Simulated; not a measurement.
# TiRh: response to a displaced atom

TiRh is deformed so: atom 2 (Rh) moved by (0.000, 0.000, 0.080) Å. What stress and forces result, by LAPW, PAW and all-electron datasets made for the crystal?

Computed with an electronic-structure code (DFT PBE, scalar-relativistic, unless a step's input says otherwise).

1 further run of the same task is left out (it didn't finish). Runs told in other sessions of the task aren't counted.

## (1) Starting point

It takes space group P4/mmm (No. 123, tetragonal). Conventional cell: a = 2.988 Å, b = 2.988 Å, c = 3.350 Å, α = 90.00°, β = 90.00°, γ = 90.00°. Around Ti (site symmetry 4/mmm) lie 8 Rh at 2.70 Å and 4 Ti at 2.99 Å. Around Rh (site symmetry 4/mmm) lie 8 Ti at 2.70 Å and 4 Rh at 2.99 Å.

Coordinates:

```xyz
2
Lattice="2.9880 0.0000 0.0000 0.0000 2.9880 0.0000 0.0000 0.0000 3.3500" Properties=species:S:1:pos:R:3 pbc="T T T"
Ti    1.4940    1.4940    1.6750
Rh    0.0000    0.0000    0.0000
```

Atoms are numbered in the order of the input: Ti1, Rh2.

## (2) The deformed structure

Space group P4/mmm before, P4mm after.

## (3) LAPW, all electrons

The input, input.yaml:

```yaml
crystal:
  lattice:
    - [2.988, 0.0, 0.0]
    - [0.0, 2.988, 0.0]
    - [0.0, 0.0, 3.35]
  atoms:
    - { symbol: Ti, position: [0.5, 0.5, 0.5] }
    - { symbol: Rh, position: [0.0, 0.0, 0.023880597] }
kpoints:
  mp_grid: { grid: [11, 11, 10] }
scf:
  occupations: { method: fermi_dirac, width: 0.05 }
hamiltonian:
  xc: pbe
  pseudopotentials: { kind: all_electron, lapw: { basis_error: 0.001 } }
output:
  forces: true
  stress: true
  eigenvalues: true
```

The run is started by

```console
$ dft run input.yaml --threads 1 --pin off --max-ram 2048MiB --backend cpu --events-out ev --progress --plain --runs-dir out
```

Output:

```text
LAPW: plane waves up to 8.474 Å⁻¹, error target 1.0e-3 eV per atom; small_component_spin mean_spin; Ti in spheres of 1.296 Å, 12 of its electrons in bands, Dirac shells []; Rh in spheres of 1.352 Å, 27 of its electrons in bands, Dirac shells []
Engine: dft
Pseudopotentials: kind: all_electron
Pseudopotential: Ti, LAPW, valence charge 12, Koelling and Harmon's equation, gaussian nucleus
Pseudopotential: Rh, LAPW, valence charge 27, Koelling and Harmon's equation, gaussian nucleus
Functional definition: PBE
  parameter kappa = 0.804
  parameter beta = 0.06672455060314922
  exchange = pbe_x(kappa = kappa, mu = beta*pi^2/3)
  correlation = pbe_c(beta = beta)
Crystal: 2 atoms, lattice volume = 29.909 Å³
Basis set: ecut = 273.61405231792855 eV, 305 PW (Γ), exchange–correlation at level 2
Bands: 24, of which v1, the nominal top of the filled ones, is band 20 counted from 1 (19 counted from 0)
Symmetry: 8 space group operations
Space group: P4mm (ITA 99), of the structure as read, at distance tolerance 3.1e-5 Å
k-points: 126 of 1210 (time reversal used)
Non-local potential: Ti, projectors of the file, none
Non-local potential: Rh, projectors of the file, none
Initial density: superposition of atomic densities (chi_scale 0.1, normalization cell, long waves kept (reshape's long-wave potential 0.00 eV rms))
Initial wavefunctions: plane waves of lowest kinetic energy (no species holds an atomic orbital)
Functional: x = pbe(κ = 0.804, μ = 0.2195149727645171), c = pbe(β = 0.06672455060314922)
iter 1 solved again at ethr=2.59e-3 eV; its pass at ethr=1.00e-1 eV (dr2=1.01e0 eV) is discarded
SCF iter   1: F=—  HF=-153423.099755 eV  |F-HF|=—  |Δ(HF+E_count)|=         —  Δρ=5.44e-2  dr2=1.01e0  ethr=2.59e-3  ⟨swp⟩=2.0  Hψ=20411  notcnv=0
preconditioner: auto → Kerker (q_TF=auto, 2.852 Å⁻¹)  [metal: Δε(μ)=0.022 eV  Ē_g=4.756 eV  σ=0.050 eV  W_gap=0.11  n_scr=14 (ndim 8)  ℏωp=24.5 eV  f_vac=0.000  D(μ)=2.03/eV (n_scr^D=18)]
SCF iter   2: F=—  HF=-153423.978098 eV  |F-HF|=—  |Δ(HF+E_count)|=   8.78e-1  Δρ=8.82e-2  dr2=4.39e0  ethr=2.59e-3  ⟨swp⟩=2.4  Hψ=9023  notcnv=0  recentre
SCF iter   3: F=—  HF=-153422.196029 eV  |F-HF|=—  |Δ(HF+E_count)|=    1.78e0  Δρ=2.05e-2  dr2=1.06e-1  ethr=2.59e-3  ⟨swp⟩=2.1  Hψ=8959  notcnv=0
SCF iter   4: F=—  HF=-153422.105465 eV  |F-HF|=—  |Δ(HF+E_count)|=   9.06e-2  Δρ=7.96e-3  dr2=2.21e-2  ethr=2.72e-4  ⟨swp⟩=2.0  Hψ=9576  notcnv=0
SCF iter   5: F=—  HF=-153422.103866 eV  |F-HF|=—  |Δ(HF+E_count)|=         —  Δρ=2.86e-3  dr2=2.64e-3  ethr=5.67e-5  ⟨swp⟩=2.0  Hψ=9113  notcnv=0
the basis was enlarged: its passes take 237.7 KiB over the memory plan, 1 of 1 planned eigensolver slots
SCF iter   6: F=—  HF=-153422.103760 eV  |F-HF|=—  |Δ(HF+E_count)|=   1.06e-4  Δρ=1.03e-3  dr2=5.30e-4  ethr=6.76e-6  ⟨swp⟩=2.0  Hψ=9114  notcnv=0
iter 7 solved again at ethr=2.47e-8 eV; its pass at ethr=1.36e-6 eV (dr2=9.64e-6 eV) is discarded
SCF iter   7: F=—  HF=-153422.103634 eV  |F-HF|=—  |Δ(HF+E_count)|=   1.26e-4  Δρ=2.20e-4  dr2=9.64e-6  ethr=2.47e-8  ⟨swp⟩=2.0  Hψ=15330  notcnv=0
SCF iter   8: F=—  HF=-153422.103631 eV  |F-HF|=—  |Δ(HF+E_count)|=   3.81e-6  Δρ=9.48e-5  dr2=2.48e-6  ethr=2.47e-8  ⟨swp⟩=2.0  Hψ=9114  notcnv=0
SCF iter   9: F=—  HF=-153422.103631 eV  |F-HF|=—  |Δ(HF+E_count)|=   1.84e-7  Δρ=8.41e-5  dr2=4.10e-6  ethr=6.35e-9  ⟨swp⟩=2.0  Hψ=9114  notcnv=0
SCF iter  10: F=—  HF=-153422.103630 eV  |F-HF|=—  |Δ(HF+E_count)|=   4.92e-7  Δρ=5.05e-5  dr2=1.50e-6  ethr=6.35e-9  ⟨swp⟩=2.0  Hψ=9114  notcnv=0
SCF iter  11: F=—  HF=-153422.103630 eV  |F-HF|=—  |Δ(HF+E_count)|=   3.96e-7  Δρ=1.73e-5  dr2=1.81e-7  ethr=3.84e-9  ⟨swp⟩=2.0  Hψ=9114  notcnv=0
SCF iter  12: F=-153422.103630 eV  HF=-153422.103630 eV  |F-HF|=6.40e-10  |Δ(HF+E_count)|=   4.08e-8  Δρ=1.22e-6  dr2=5.46e-10  ethr=4.63e-10  ⟨swp⟩=2.0  Hψ=9114  notcnv=0
SCF 1 converged in 12 iterations: F = -153422.103630 eV  dr2 = 5.46e-10
SCF converged after 12 iterations
Free energy (F): -153422.103630 eV
Harris-Foulkes:  -153422.103630 eV  (|F-HF|=6.40e-10)
Internal energy: -153422.084316 eV  (E = F + TS)
E sigma→0 (E₀):  -153422.093973 eV
Entropy (-TS):   -0.019314 eV (-9.657 meV/atom)
Fermi energy:    19.720509 eV
--- Per-component energies (eV) ---
  E_band       = -2996.661114
  E_kinetic    = 159079.339797
  E_xc         = -4929.222889
  E_electrostatic = -307572.201224  (all electrons and nuclei)
  E_smearing   = -0.019314  (= −TS)
  E_closure    = 0.000000  (closes the sum)
  E_atoms      = -153406.647636  (free atoms, spherical and without spin; not in F)
  Σ components = -153422.103630   (vs F -153422.103630, Δ=0.00e0)
  Basis errors (estimates in eV, not in F): energy 2.2e-4 per atom: plane waves 1.7e-4 (9.2e-5 summed), levels above the bands 5.5e-23, relativity 3.3e-8, radial functions 4.3e-5, core shells 6.0e-7; eigenvalues (radial functions only) 1.8e-6; not estimated: angular momenta, meshes, grids; target (lapw.basis_error) 1.0e-3; muffin-tin radii Ti 1.296 Å, Rh 1.352 Å
--- Forces (eV/Å), atoms counted from 1 ---
  atom   1  Ti    -0.00000000     0.00000000     0.36517282
  atom   2  Rh     0.00000000     0.00000000    -0.36517712
  max |Σ_I F_I| component: 4.30e-6 eV/Å
--- Stress (GPa, compression-positive) ---
        0.074960       0.000000       0.000000
        0.000000       0.074960       0.000000
        0.000000       0.000000       2.653741
  P = ⅓ Tr σ = 0.9346 GPa (9.346 kbar)
--- Band table (eV; the first three rows and the last of 126) ---
  k-point 0: bands = ["-277.2839", "-277.2814", "-277.2681", "-277.2681", "-277.2467", "-59.1427", "-37.7358", "-27.0056", "-26.9874", "-26.9874", "-13.9378", "-13.8351", "-13.8351", "12.3042", "14.5400", "14.6383", "17.2864", "17.2864", "17.9259", "20.0495", "20.8889", "22.2369", "22.3101", "22.3101"]
  k-point 1: bands = ["-277.2839", "-277.2814", "-277.2681", "-277.2681", "-277.2467", "-59.1425", "-37.7355", "-27.0081", "-26.9870", "-26.9870", "-13.9486", "-13.8354", "-13.8354", "12.4707", "14.6381", "14.7047", "17.2965", "17.2965", "17.9590", "19.9193", "20.8623", "22.0941", "22.0941", "22.1822"]
  k-point 2: bands = ["-277.2839", "-277.2814", "-277.2681", "-277.2681", "-277.2467", "-59.1420", "-37.7347", "-27.0147", "-26.9859", "-26.9859", "-13.9767", "-13.8361", "-13.8361", "12.9473", "14.8930", "14.9086", "17.3277", "17.3277", "18.0496", "19.5677", "20.7431", "21.5881", "21.5881", "22.0352"]
  k-point 125: bands = ["-277.2839", "-277.2814", "-277.2681", "-277.2681", "-277.2467", "-59.1222", "-37.6716", "-27.1008", "-27.1005", "-27.0142", "-14.0810", "-14.0803", "-13.9883", "15.4872", "15.8364", "15.8838", "17.7482", "18.0013", "18.0762", "18.7192", "19.4390", "21.9242", "22.4405", "27.6018"]
```

Wall time 71 s (1 thread of Arm Neoverse V1, shared host); peak memory 0.44 GiB.

In short: pressure 0.93 GPa; no gap; largest force 0.365 eV/Å.

## (4) PAW on the default files

Edit input.yaml of step 3 so:

```diff
@@ -14,3 +14,3 @@
   xc: pbe
-  pseudopotentials: { kind: all_electron, lapw: { basis_error: 0.001 } }
+  pseudopotentials: { kind: paw }
 output:
@@ -19 +19,6 @@
   eigenvalues: true
+  efg: { contact_densities: true }
+  write_density: true
+  write_potential: true
+  elf: true
+  volumetric_format: npy
```

The run is started by

```console
$ dft run input.yaml --threads 1 --pin off --max-ram 2048MiB --backend cpu --events-out ev --progress --plain --runs-dir out
```

Output:

```text
Rh: output.efg is read without spin–orbit coupling, which moves field gradients at and beside such atoms by some per cent and up to a factor of two; PAW files take it under magnetization.noncollinear and magnetization.spin_orbit
[... 1 set-up line as earlier in the session ...]
Pseudopotentials: kind: paw
Pseudopotential: Ti, paw, valence charge 12, recommended cutoff 420 eV (normal)
Pseudopotential: Rh, paw, valence charge 17, recommended cutoff 420 eV (normal)
[... 5 set-up lines as earlier in the session ...]
Crystal: 2 atoms, lattice volume = 29.909 Å³
Basis set: ecut = 420 eV, 575 PW (Γ), exchange–correlation on 40×40×48 points (8 copies of the dense FFT grid, shifted against one another)
Bands: 19, of which v1, the nominal top of the filled ones, is band 15 counted from 1 (14 counted from 0)
[... 2 set-up lines as earlier in the session ...]
k-points: 126 of 1210 (time reversal used)
Non-local potential: Ti, projectors of the file, l = 0: 3, l = 1: 2, l = 2: 3, l = 3: 1
Non-local potential: Rh, projectors of the file, l = 0: 3, l = 1: 2, l = 2: 2, l = 3: 1
PAW form: soft (Blöchl's): semilocal exchange-correlation on the pseudo side does not see the compensation charge
PAW one-centre angular grid: Ti, 590 points (default); XC on 64 Gauss nodes
PAW one-centre angular grid: Rh, 590 points (default); XC on 64 Gauss nodes
Initial density: superposition of atomic densities (neutral atoms: chi_scale 0, normalization atom), corrected by the library's trained network
Initial wavefunctions: pseudopotential atomic-orbital guess
[... 1 set-up line as earlier in the session ...]
SCF iter   1: F=—  HF=-8904.031863 eV  |F-HF|=—  |Δ(HF+E_count)|=         —  Δρ=4.25e-3  dr2=1.55e-3  ethr=1.77e-3  ⟨swp⟩=4.2  Hψ=9411  notcnv=0
preconditioner: auto → none  [metal: Δε(μ)=0.052 eV  Ē_g=4.631 eV  σ=0.050 eV  W_gap=0.26  n_scr=6 (ndim 8)  ℏωp=24.5 eV  f_vac=0.000  D(μ)=2.30/eV (n_scr^D=26)  sad-step TF]
SCF iter   2: F=—  HF=-8904.032351 eV  |F-HF|=—  |Δ(HF+E_count)|=   4.88e-4  Δρ=2.06e-3  dr2=4.98e-4  ethr=5.35e-6  ⟨swp⟩=2.0  Hψ=4242  notcnv=0
SCF iter   3: F=—  HF=-8904.032317 eV  |F-HF|=—  |Δ(HF+E_count)|=   3.43e-5  Δρ=2.23e-4  dr2=7.46e-6  ethr=1.72e-6  ⟨swp⟩=2.3  Hψ=3534  notcnv=0
SCF iter   4: F=—  HF=-8904.032319 eV  |F-HF|=—  |Δ(HF+E_count)|=   2.60e-6  Δρ=1.02e-4  dr2=1.95e-6  ethr=2.57e-8  ⟨swp⟩=2.2  Hψ=3860  notcnv=0
iter 5 did not close the SCF: its close was put off for the readings that it lacked (scf_convergence_deferred on its scf_iter line)
SCF iter   5: F=-8904.032319 eV  HF=-8904.032319 eV  |F-HF|=6.20e-8  |Δ(HF+E_count)|=   1.50e-7  Δρ=2.04e-5  dr2=9.88e-8  ethr=6.73e-9  ⟨swp⟩=2.1  Hψ=3376  notcnv=0
SCF iter   6: F=-8904.032319 eV  HF=-8904.032319 eV  |F-HF|=3.52e-9  |Δ(HF+E_count)|=   1.31e-8  Δρ=4.22e-6  dr2=5.15e-9  ethr=3.41e-10  ⟨swp⟩=5.0  Hψ=13700  notcnv=0
SCF 1 converged in 6 iterations: F = -8904.032319 eV  dr2 = 5.15e-9
SCF converged after 6 iterations
Free energy (F): -8904.032319 eV
Harris-Foulkes:  -8904.032319 eV  (|F-HF|=3.52e-9)
Internal energy: -8904.012979 eV  (E = F + TS)
E sigma→0 (E₀):  -8904.022649 eV
Entropy (-TS):   -0.019340 eV (-9.670 meV/atom)
Fermi energy:    18.476118 eV
--- Per-component energies (eV) ---
  E_band       = -260.015407
  E_kinetic    = 846.539121
  E_local      = -2479.130916  (includes V_loc(G=0)·N_el)
  E_nonlocal   = 361.401892
  E_hartree    = 927.204887
  E_xc         = -320.417954
  E_vxc        = -401.906419  (∫ρ·V_xc dr)
  E_paw        = -4634.029303  (= ΣΔE_a)
  E_vpaw       = -441.327732  (= ΣTr[D̂ρ^β])
  E_aug_tail   = 0.001002  (compensation charges beyond the density's cutoff)
  E_ewald      = -3605.581709
  E_smearing   = -0.019340  (= −TS)
  E_closure    = -0.000000  (closes the sum)
  Σ components = -8904.032319   (vs F -8904.032319, Δ=0.00e0)
--- Forces (eV/Å), atoms counted from 1 ---
  atom   1  Ti    -0.00000000     0.00000000     0.36463849
  atom   2  Rh     0.00000000     0.00000000    -0.36455050
  max |Σ_I F_I| component: 8.80e-5 eV/Å
--- Stress (GPa, compression-positive) ---
        0.098260       0.000000       0.000000
        0.000000       0.098260       0.000000
        0.000000       0.000000       2.669615
  P = ⅓ Tr σ = 0.9554 GPa (9.554 kbar)
--- PAW observables at the nuclei: V_zz in 10²¹ V/m², potentials from the cell's mean, atoms counted from 1 ---
  atom   1  Ti V_zz =    -0.349618   η = 0.0000   by run symmetry: allowed
            electrostatic potential = -2536.541439 V   contact ρ = 56791.213226 e/Å³
  atom   2  Rh V_zz =    +1.520279   η = 0.0000   by run symmetry: allowed
            electrostatic potential = -7024.739364 V   contact ρ = 789901.090545 e/Å³
--- Band table (eV; the first three rows and the last of 126) ---
  k-point 0: bands = ["-60.3821", "-38.9781", "-28.2495", "-28.2316", "-28.2316", "-15.1791", "-15.0763", "-15.0763", "11.0577", "13.2957", "13.3941", "16.0410", "16.0410", "16.6801", "18.8035", "19.6434", "20.9919", "21.0650", "21.0650"]
  k-point 1: bands = ["-60.3819", "-38.9778", "-28.2520", "-28.2312", "-28.2312", "-15.1899", "-15.0766", "-15.0766", "11.2244", "13.3939", "13.4605", "16.0512", "16.0512", "16.7133", "18.6737", "19.6169", "20.8493", "20.8493", "20.9373"]
  k-point 2: bands = ["-60.3814", "-38.9770", "-28.2586", "-28.2300", "-28.2300", "-15.2183", "-15.0773", "-15.0773", "11.7017", "13.6489", "13.6645", "16.0826", "16.0826", "16.8041", "18.3230", "19.4979", "20.3439", "20.3439", "20.7909"]
  k-point 125: bands = ["-60.3616", "-38.9137", "-28.3449", "-28.3446", "-28.2580", "-15.3224", "-15.3218", "-15.2299", "14.2431", "14.5924", "14.6397", "16.5043", "16.7570", "16.8320", "17.4738", "18.1937", "20.6802", "21.1965", "26.3568"]
```

Wall time 11 s (1 thread of Arm Neoverse V1, shared host); peak memory 0.41 GiB.

Read from it: pressure 0.96 GPa; no gap; largest force 0.365 eV/Å; Vzz Ti1 -0.35 (η = 0.00), Rh2 1.52 (η = 0.00) (10²¹ V/m²).

Density in a lattice plane of the grid's cell (edges 2.99 and 3.35 Å, at 0.000 of the third edge), which holds Rh.

Values in e/Å³, 12 rows by 10 columns:
```
10.10  7.61  3.21  0.88  0.32  0.26  0.32  0.88  3.21  7.61
 4.28  3.18  1.32  0.51  0.27  0.24  0.27  0.51  1.32  3.18
 1.10  0.86  0.51  0.32  0.23  0.21  0.23  0.32  0.51  0.86
 0.37  0.34  0.28  0.23  0.20  0.19  0.20  0.23  0.28  0.34
 0.22  0.22  0.21  0.19  0.18  0.18  0.18  0.19  0.21  0.22
 0.21  0.21  0.20  0.19  0.19  0.18  0.19  0.19  0.20  0.21
 0.28  0.26  0.25  0.22  0.20  0.20  0.20  0.22  0.25  0.26
 0.67  0.57  0.40  0.29  0.23  0.22  0.23  0.29  0.40  0.57
 2.56  1.90  0.87  0.43  0.27  0.24  0.27  0.43  0.87  1.90
 7.46  5.60  2.33  0.72  0.32  0.27  0.32  0.72  2.33  5.60
13.12  9.81  4.18  1.11  0.36  0.28  0.36  1.11  4.18  9.81
14.84 11.04  4.72  1.23  0.36  0.28  0.36  1.23  4.72 11.04
```
Columns run along the first of these edges and rows up along the second, over one cell in 10 and 12 even steps from the bottom left corner. Atoms in the plane (fractional): Rh at (0.00, 0.02).

ELF in the same plane.

Values, 12 rows by 10 columns:
```
0.75 0.72 0.56 0.28 0.25 0.35 0.25 0.28 0.56 0.72
0.61 0.55 0.39 0.26 0.32 0.39 0.32 0.26 0.39 0.55
0.34 0.31 0.27 0.30 0.38 0.41 0.38 0.30 0.27 0.31
0.24 0.26 0.31 0.35 0.36 0.36 0.36 0.35 0.31 0.26
0.30 0.32 0.36 0.35 0.30 0.27 0.30 0.35 0.36 0.32
0.32 0.34 0.37 0.34 0.28 0.24 0.28 0.34 0.37 0.34
0.26 0.29 0.35 0.36 0.33 0.31 0.33 0.36 0.35 0.29
0.26 0.27 0.29 0.35 0.39 0.40 0.39 0.35 0.29 0.27
0.49 0.44 0.33 0.29 0.37 0.42 0.37 0.29 0.33 0.44
0.71 0.67 0.49 0.28 0.30 0.39 0.30 0.28 0.49 0.67
0.77 0.75 0.61 0.30 0.24 0.34 0.24 0.30 0.61 0.75
0.77 0.76 0.64 0.31 0.22 0.32 0.22 0.31 0.64 0.76
```
Columns run along the first of these edges and rows up along the second, over one cell in 10 and 12 even steps from the bottom left corner. Atoms in the plane (fractional): Rh at (0.00, 0.02).

Both are smooth fields of the valence electrons: close to the nuclei they are not physical.

[end of part 1 of 2]
